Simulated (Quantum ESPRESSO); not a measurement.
# Si (I4/mmm) in Quantum ESPRESSO: notebook

Runs on Si. Level: LDA. Tasks: single point, equation of state.

Program: Quantum ESPRESSO 7.5. These are calculated values, not measurements. Logs are shortened: lines on timing, memory, paths and dates and some standing lists are left out, and cuts for length are marked.

## 1. The crystal as given

Symmetry: I4/mmm, No. 139, tetragonal system. Conventional cell: a = 3.254 Å, b = 3.254 Å, c = 2.641 Å, α = 90.00°, β = 90.00°, γ = 90.00°. Si (site symmetry 4/mmm) has 10 Si at 2.64 to 2.65 Å as nearest neighbours.

This isn't the form of Si at room conditions, which is diamond.

## 2. Single point, LDA, 13.14 Å³/atom

Input file pw.in:

```
&CONTROL
  calculation = 'scf'
  prefix = 'pwscf'
  outdir = './tmp'
  pseudo_dir = './pseudo'
  tstress = .true.
  disk_io = 'nowf'
/
&SYSTEM
  ibrav = 0
  nat = 1
  ntyp = 1
  ecutwfc = 45
  ecutrho = 360
  nbnd = 7
  occupations = 'smearing'
  smearing = 'fd'
  degauss = 0.00367493
/
&ELECTRONS
  conv_thr = 2d-10
  electron_maxstep = 120
  mixing_beta = 0.5
/
ATOMIC_SPECIES
Si    28.0850 si_lda_v1.uspp.F.UPF
CELL_PARAMETERS angstrom
  -1.5937032655    1.5937032655    1.2933767800
   1.5937032655   -1.5937032655    1.2933767800
   1.5937032655    1.5937032655   -1.2933767800
ATOMIC_POSITIONS crystal
Si     0.0000000000    0.0000000000    0.0000000000
K_POINTS automatic
13 13 13 0 0 0
```

Potentials or basis: GBRV 1.5 LDA.

Started as:

```sh
$ OMP_NUM_THREADS=1 mpirun -n 2 pw.x -nk 2 -in pw.in > pw.out
```

pw.out:

```text
This program is part of the open-source Quantum ESPRESSO suite
     for quantum simulation of materials; please cite
         "P. Giannozzi et al., J. Phys.:Condens. Matter 21 395502 (2009);
         "P. Giannozzi et al., J. Phys.:Condens. Matter 29 465901 (2017);
         "P. Giannozzi et al., J. Chem. Phys. 152 154105 (2020);
     in publications or presentations arising from this work. More details at

     Message from routine setup:
     using ibrav=0 with symmetry is DISCOURAGED, use correct ibrav instead

     K-points division:     npool     =       2
     Subspace diagonalization in iterative solution of the eigenvalue problem:
     a serial algorithm will be used

     G-vector sticks info
     --------------------
     sticks:   dense  smooth     PW     G-vecs:    dense   smooth      PW
     Sum         595     301    109                10259     3639     735

     Using Slab Decomposition

     bravais-lattice index     =            0
     lattice parameter (alat)  =       4.9106  a.u.
     unit-cell volume          =      88.6741 (a.u.)^3
     number of atoms/cell      =            1
     number of atomic types    =            1
     number of electrons       =         4.00
     number of Kohn-Sham states=            7
     kinetic-energy cutoff     =      45.0000  Ry
     charge density cutoff     =     360.0000  Ry
     scf convergence threshold =      2.0E-10
     mixing beta               =       0.5000
     number of iterations used =            8  plain     mixing
     Exchange-correlation= SLA  PZ   NOGX NOGC
                           (   1   1   0   0   0   0   0)

     celldm(1)=   4.910599  celldm(2)=   0.000000  celldm(3)=   0.000000
     celldm(4)=   0.000000  celldm(5)=   0.000000  celldm(6)=   0.000000

     crystal axes: (cart. coord. in units of alat)
               a(1) = (  -0.613298   0.613298   0.497725 )
               a(2) = (   0.613298  -0.613298   0.497725 )
               a(3) = (   0.613298   0.613298  -0.497725 )

     reciprocal axes: (cart. coord. in units 2 pi/alat)
               b(1) = (  0.000000  0.815264  1.004571 )
               b(2) = (  0.815264  0.000000  1.004571 )
               b(3) = (  0.815264  0.815264  0.000000 )

     PseudoPot. # 1 for Si read from file:
     si_lda_v1.uspp.F.UPF
     Pseudo is Ultrasoft + core correction, Zval =  4.0
     Generated by new atomic code, or converted to UPF format
     Using radial grid of  899 points,  6 beta functions with:
                l(1) =   0
                l(2) =   0
                l(3) =   1
                l(4) =   1
                l(5) =   2
                l(6) =   2
     Q(r) pseudized with  8 coefficients,  rinner =    0.900   0.900   0.900
                                                       0.900   0.900

     atomic species   valence    mass     pseudopotential
     Si                4.00    28.08500     Si( 1.00)

     16 Sym. Ops., with inversion, found

   Cartesian axes

     site n.     atom                  positions (alat units)
         1        Si     tau(   1) = (   0.0000000   0.0000000   0.0000000  )

     number of k points=   196  Fermi-Dirac smearing, width (Ry)=  0.0037

     Number of k-points >= 100: set verbosity='high' to print them.

     Dense  grid:    10259 G-vectors     FFT dimensions: (  30,  30,  30)

     Smooth grid:     3639 G-vectors     FFT dimensions: (  24,  24,  24)

     Initial potential from superposition of free atoms

     starting charge       3.9994, renormalised to       4.0000
     Starting wfcs are    4 randomized atomic wfcs +    3 random wfcs

     Self-consistent Calculation

     iteration #  1     ecut=    45.00 Ry     beta= 0.50
     Davidson diagonalization with overlap
     ethr =  1.00E-02,  avg # of iterations =  5.7

     Threshold (ethr) on eigenvalues was too large:
     Diagonalizing with lowered threshold

     Davidson diagonalization with overlap
     ethr =  1.06E-04,  avg # of iterations =  2.7

     total energy              =      -9.59952247 Ry
     estimated scf accuracy    <       0.00416742 Ry

     iteration #  2     ecut=    45.00 Ry     beta= 0.50
     Davidson diagonalization with overlap
     ethr =  1.04E-04,  avg # of iterations =  1.0

     total energy              =      -9.59934104 Ry
     estimated scf accuracy    <       0.00081822 Ry

     iteration #  3     ecut=    45.00 Ry     beta= 0.50
     Davidson diagonalization with overlap
     ethr =  2.05E-05,  avg # of iterations =  1.5

     total energy              =      -9.59939917 Ry
     estimated scf accuracy    <       0.00000587 Ry

     iteration #  4     ecut=    45.00 Ry     beta= 0.50
     Davidson diagonalization with overlap
     ethr =  1.47E-07,  avg # of iterations =  4.2

     total energy              =      -9.59941533 Ry
     estimated scf accuracy    <          3.2E-09 Ry

     iteration #  5     ecut=    45.00 Ry     beta= 0.50
     Davidson diagonalization with overlap
     ethr =  7.92E-11,  avg # of iterations =  3.8

     total energy              =      -9.59941535 Ry
     estimated scf accuracy    <          2.8E-10 Ry

     iteration #  6     ecut=    45.00 Ry     beta= 0.50
     Davidson diagonalization with overlap
     ethr =  7.07E-12,  avg # of iterations =  1.2

     End of self-consistent calculation

     Number of k-points >= 100: set verbosity='high' to print the bands.

     the Fermi energy is    11.7651 ev

!    total energy              =      -9.59941535 Ry
     estimated scf accuracy    <          4.6E-12 Ry
     smearing contrib. (-TS)   =      -0.00035027 Ry
     internal energy E=F+TS    =      -9.59906508 Ry

     The total energy is F=E-TS. E is the sum of the following terms:
     one-electron contribution =       5.13392639 Ry
     hartree contribution      =       0.03598471 Ry
     xc contribution           =      -4.42447794 Ry
     ewald contribution        =     -10.34449824 Ry

     convergence has been achieved in   6 iterations

     Computing stress (Cartesian axis) and pressure

          total   stress  (Ry/bohr**3)                   (kbar)     P=       66.39
   0.00051397   0.00000000   0.00000000           75.61        0.00        0.00
   0.00000000   0.00051397   0.00000000            0.00       75.61        0.00
   0.00000000   0.00000000   0.00032600            0.00        0.00       47.96

=------------------------------------------------------------------------------=
   JOB DONE.
=------------------------------------------------------------------------------=
```

Wall time 5.7 s (2 MPI ranks of Arm Neoverse V1, shared host); peak memory 0.12 GiB.

Results:

```yaml
Free_energy: -130.6067 eV
Pressure: 6.6 GPa
Band_gap_on_the_k_mesh: none (metal or under the smearing width)
```

## 3. Single point, LDA, 13.42 Å³/atom

pw.in, as its differences from that of step 2:

```diff
@@ -27,5 +27,5 @@
 CELL_PARAMETERS angstrom
-  -1.5937032655    1.5937032655    1.2933767800
-   1.5937032655   -1.5937032655    1.2933767800
-   1.5937032655    1.5937032655   -1.2933767800
+  -1.6049268977    1.6049268977    1.3024853673
+   1.6049268977   -1.6049268977    1.3024853673
+   1.6049268977    1.6049268977   -1.3024853673
 ATOMIC_POSITIONS crystal
```

Potentials or basis: GBRV 1.5 LDA.

Started as:

```sh
$ OMP_NUM_THREADS=1 mpirun -n 2 pw.x -nk 2 -in pw.in > pw.out
```

Run time: 5.2 s. Hardware: 2 MPI ranks of Arm Neoverse V1, shared host; peak memory 0.12 GiB.

The run converged. Its results:

```yaml
Free_energy: -130.6161 eV
Pressure: 4.1 GPa
Band_gap_on_the_k_mesh: none (metal or under the smearing width)
```

## 4. Single point, LDA, 13.70 Å³/atom

pw.in, as its differences from that of step 3:

```diff
@@ -27,5 +27,5 @@
 CELL_PARAMETERS angstrom
-  -1.6049268977    1.6049268977    1.3024853673
-   1.6049268977   -1.6049268977    1.3024853673
-   1.6049268977    1.6049268977   -1.3024853673
+  -1.6159957088    1.6159957088    1.3114683088
+   1.6159957088   -1.6159957088    1.3114683088
+   1.6159957088    1.6159957088   -1.3114683088
 ATOMIC_POSITIONS crystal
```

Started as:

```sh
$ OMP_NUM_THREADS=1 mpirun -n 2 pw.x -nk 2 -in pw.in > pw.out
```

Wall time 5.8 s (2 MPI ranks of Arm Neoverse V1, shared host); peak memory 0.12 GiB.

It converged, with:

| Item | Value |
| --- | --- |
| Free energy | -130.6213 eV |
| Pressure | 1.8 GPa |
| Band gap on the k mesh | none (metal or under the smearing width) |

## 5. Single point, LDA, 13.98 Å³/atom

pw.in, as its differences from that of step 4:

```diff
@@ -27,5 +27,5 @@
 CELL_PARAMETERS angstrom
-  -1.6159957088    1.6159957088    1.3114683088
-   1.6159957088   -1.6159957088    1.3114683088
-   1.6159957088    1.6159957088   -1.3114683088
+  -1.6269149300    1.6269149300    1.3203298500
+   1.6269149300   -1.6269149300    1.3203298500
+   1.6269149300    1.6269149300   -1.3203298500
 ATOMIC_POSITIONS crystal
```

Started as:

```sh
$ OMP_NUM_THREADS=1 mpirun -n 2 pw.x -nk 2 -in pw.in > pw.out
```

Run time: 5.8 s. Hardware: 2 MPI ranks of Arm Neoverse V1, shared host; peak memory 0.12 GiB.

Results (log left out):

- Free energy: -130.6226 eV
- Pressure: -0.2 GPa
- Band gap on the k mesh: none (metal or under the smearing width)

## 6. Single point, LDA, 14.26 Å³/atom

pw.in, as its differences from that of step 5:

```diff
@@ -27,5 +27,5 @@
 CELL_PARAMETERS angstrom
-  -1.6269149300    1.6269149300    1.3203298500
-   1.6269149300   -1.6269149300    1.3203298500
-   1.6269149300    1.6269149300   -1.3203298500
+  -1.6376895151    1.6376895151    1.3290740111
+   1.6376895151   -1.6376895151    1.3290740111
+   1.6376895151    1.6376895151   -1.3290740111
 ATOMIC_POSITIONS crystal
```

Potentials or basis: GBRV 1.5 LDA.

Started as:

```sh
$ OMP_NUM_THREADS=1 mpirun -n 2 pw.x -nk 2 -in pw.in > pw.out
```

Wall time 5.8 s (2 MPI ranks of Arm Neoverse V1, shared host); peak memory 0.12 GiB.

It converged, with:

```yaml
Free_energy: -130.6206 eV
Pressure: -2.0 GPa
Band_gap_on_the_k_mesh: none (metal or under the smearing width)
```

## 7. Single point, LDA, 14.54 Å³/atom

pw.in, as its differences from that of step 6:

```diff
@@ -27,5 +27,5 @@
 CELL_PARAMETERS angstrom
-  -1.6376895151    1.6376895151    1.3290740111
-   1.6376895151   -1.6376895151    1.3290740111
-   1.6376895151    1.6376895151   -1.3290740111
+  -1.6483241605    1.6483241605    1.3377046037
+   1.6483241605   -1.6483241605    1.3377046037
+   1.6483241605    1.6483241605   -1.3377046037
 ATOMIC_POSITIONS crystal
```

Started as:

```sh
$ OMP_NUM_THREADS=1 mpirun -n 2 pw.x -nk 2 -in pw.in > pw.out
```

Wall time 5.9 s (2 MPI ranks of Arm Neoverse V1, shared host); peak memory 0.12 GiB.

The run converged. Its results:

- Free energy: -130.6157 eV
- Pressure: -3.6 GPa
- Band gap on the k mesh: none (metal or under the smearing width)

## 8. Single point, LDA, 14.82 Å³/atom

pw.in, as its differences from that of step 7:

```diff
@@ -27,5 +27,5 @@
 CELL_PARAMETERS angstrom
-  -1.6483241605    1.6483241605    1.3377046037
-   1.6483241605   -1.6483241605    1.3377046037
-   1.6483241605    1.6483241605   -1.3377046037
+  -1.6588233236    1.6588233236    1.3462252449
+   1.6588233236   -1.6588233236    1.3462252449
+   1.6588233236    1.6588233236   -1.3462252449
 ATOMIC_POSITIONS crystal
```

Started as:

```sh
$ OMP_NUM_THREADS=1 mpirun -n 2 pw.x -nk 2 -in pw.in > pw.out
```

Run time: 5.8 s. Hardware: 2 MPI ranks of Arm Neoverse V1, shared host; peak memory 0.14 GiB.

It converged, with:

| Item | Value |
| --- | --- |
| Free energy | -130.6082 eV |
| Pressure | -5.0 GPa |
| Band gap on the k mesh | none (metal or under the smearing width) |

## 9. Equation of state, LDA

Potentials or basis: GBRV 1.5 LDA.

This step only gathers the single runs of the series.

Results:

| Quantity | Value |
| --- | --- |
| Equilibrium volume | 13.95 Å³/atom |
| Bulk modulus at fixed shape and positions | 97 GPa |
| Pressure derivative of the bulk modulus | 5.2 (rough: it moves with the points fitted) |

Energy against volume, from the lowest point:
```csv
volume (Å³/atom),energy (meV/atom)
13.140,15.93
13.420,6.56
13.699,1.36
13.979,0.00
14.258,2.03
14.538,6.95
14.818,14.47
```

Caveat: the cell was scaled at fixed shape and fractional positions, which overstates the stiffness of a crystal with free parameters, most of all of layers and chains.
